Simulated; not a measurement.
Debugging a comparison of functionals at one structure of Mn3GeC, space group Pm-3m (unnamed code through its Python package).

The script, `xc_mn3gec.py`:
```python
'''One structure of Mn3GeC under several functionals.'''

import csv

import dft as az

K_LENGTH = 24
FILLING = 'fd'
ECUT = 420

xtal = (
    az.Lattice.cubic(3.793362)
    .space_group(221)
    .atom('Mn', (0.5, 0.0, 0.5))
    .atom('Ge', (0.0, 0.0, 0.0))
    .atom('C', (0.5, 0.5, 0.5))
    .moments(Mn=2.8)
)

job = xtal.calculation()
job = job.kpoints(length=K_LENGTH)
job = job.occupations(FILLING)
job = job.spin('collinear')
job = job.basis(ECUT)
job = job.stress()

rows = []
for value in ['pbesol', 'lda', 'blyp']:
    report = job.functional(value).run(threads=1, pin='off').report
    rows.append((value, report['free_energy_ev'] / len(report['lattice']['sites']), report['n_iterations'], sum(report['stress_gpa'][i][i] for i in range(3)) / 3, report['magnetization_mub'], report['n_kpoints']))

with open('xc.csv', 'w', newline='') as handle:
    writer = csv.writer(handle)
    writer.writerow(['functional', 'F/atom (eV)', 'iterations', 'P (GPa)', 'moment (muB)', 'k-points'])
    writer.writerows([round(v, 5) if isinstance(v, float) else v for v in row] for row in rows)
print(open('xc.csv').read())
```

Output of `python xc_mn3gec.py`:
```text
Traceback (most recent call last):
  File "xc_mn3gec.py", line 22, in <module>
    job = job.occupations(FILLING)
  ...
dft.errors.InputError: .occupations('fd'): not one of fermi_dirac, gaussian, methfessel_paxton, cold, fixed, tetrahedron, tetrahedron_uncorrected, explicit  [scf.occupations.method]
```
(Library frames cut from the traceback.)

Why does it end like this?

The fault: the smearing's name isn't one that the program knows. Mended:

`xc_mn3gec.py`
```python
'''One structure of Mn3GeC under several functionals.'''

import csv

import dft as az

K_LENGTH = 24
FILLING = 'Fermi-Dirac'
WIDTH_EV = 0.15
ECUT = 420

xtal = (
    az.Lattice.cubic(3.793362)
    .space_group(221)
    .atom('Mn', (0.5, 0.0, 0.5))
    .atom('Ge', (0.0, 0.0, 0.0))
    .atom('C', (0.5, 0.5, 0.5))
    .moments(Mn=2.8)
)

job = xtal.calculation()
job = job.kpoints(length=K_LENGTH)
job = job.occupations(FILLING, width=WIDTH_EV)
job = job.spin('collinear')
job = job.basis(ECUT)
job = job.stress()

rows = []
for value in ['pbesol', 'lda', 'blyp']:
    report = job.functional(value).run(threads=1, pin='off').report
    rows.append((value, report['free_energy_ev'] / len(report['lattice']['sites']), report['n_iterations'], sum(report['stress_gpa'][i][i] for i in range(3)) / 3, report['magnetization_mub'], report['n_kpoints']))

with open('xc.csv', 'w', newline='') as handle:
    writer = csv.writer(handle)
    writer.writerow(['functional', 'F/atom (eV)', 'iterations', 'P (GPa)', 'moment (muB)', 'k-points'])
    writer.writerows([round(v, 5) if isinstance(v, float) else v for v in row] for row in rows)
print(open('xc.csv').read())
```

The mended script runs so:

```console
$ python xc_mn3gec.py
functional,F/atom (eV),iterations,P (GPa),moment (muB),k-points
pbesol,-3221.44473,14,-8.70515,2.94709,20
lda,-3196.64066,13,-15.19056,2.75879,20
blyp,-3255.00152,14,9.51948,2.88118,20
```

The magnetic order follows from the starting moments and needn't be the lowest. BLYP can be off by several per cent in the lattices of metals, and by several GPa in the pressure at a fixed cell. For a metal this k-point mesh is coarse: on a finer one energies can move by several to tens of meV an atom and pressures by half a GPa or more, differences at one mesh by less. The overall sign of a collinear moment is arbitrary, and semilocal functionals can give small moments to compounds that are paramagnetic. A Fermi-Dirac width this large means warm electrons, whose thermal share enters the free energy. Pressure is positive in compression. The structure comes from a database of computed cells and needn't be a stable or known phase. Total energies of different functionals can't be compared; pressures, moments and gaps at this one structure can. The whole script took 34 s on 1 thread of Arm Neoverse V1 (shared host), peak memory 0.5 GiB.
